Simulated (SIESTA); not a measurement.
CdCl2:

```
Cd Cl
1.0
     1.92500    1.11140    5.82000
    -1.92500    1.11140    5.82000
     0.00000   -2.22280    5.82000
Cd Cl
1 2
Direct
  0.00000 0.00000 0.00000
  0.75000 0.75000 0.75000
  0.25000 0.25000 0.25000
```

Base run:

* Program: SIESTA 5.4.2
* Functional: PBEsol
* Potentials or basis: PseudoDojo 0.4 standard (PBEsol files)
* Basis: DZP (energy shift 0.003 Ry; two zetas on semicore shells)
* Grid cutoff: 800 Ry
* Energy shift: 0.003 Ry
* k mesh: 8 × 8 × 8
* Occupations: fermi-dirac, width 0.05 eV
* Spin: no spin polarisation

Its results: band gap on the k mesh 3.51 eV, indirect (least direct gap 3.67 eV); pressure -1.3 GPa; largest force 0.189 eV/Å.

Question: The run is repeated on the same cell with these changes: functional from PBEsol to LDA; potentials or basis from PseudoDojo 0.4 standard (PBEsol files) to PseudoDojo 0.4 standard (LDA files). What comes out?

Answer: Band gap on the k mesh 3.34 eV, indirect (least direct gap 3.51 eV); pressure -3.6 GPa; largest force 0.326 eV/Å.

Caveats: the cell's inner coordinates are idealised or old, which leaves forces on the atoms; the basis of atomic orbitals isn't converged, which shifts pressures, moduli and gaps.

Wall-clock times with 3 atoms in the input: LDA band structure, 2.4 min; PBEsol band structure, 3.1 min. They ran on one thread of Intel Xeon at 2.5 GHz (Skylake/Cascade Lake). Launch command of the longer: `siesta < CdCl2.fdf > CdCl2.out 2>&1`. The times give a sense of scale, and aren't a controlled comparison. The hosts were shared, so the times are rough.
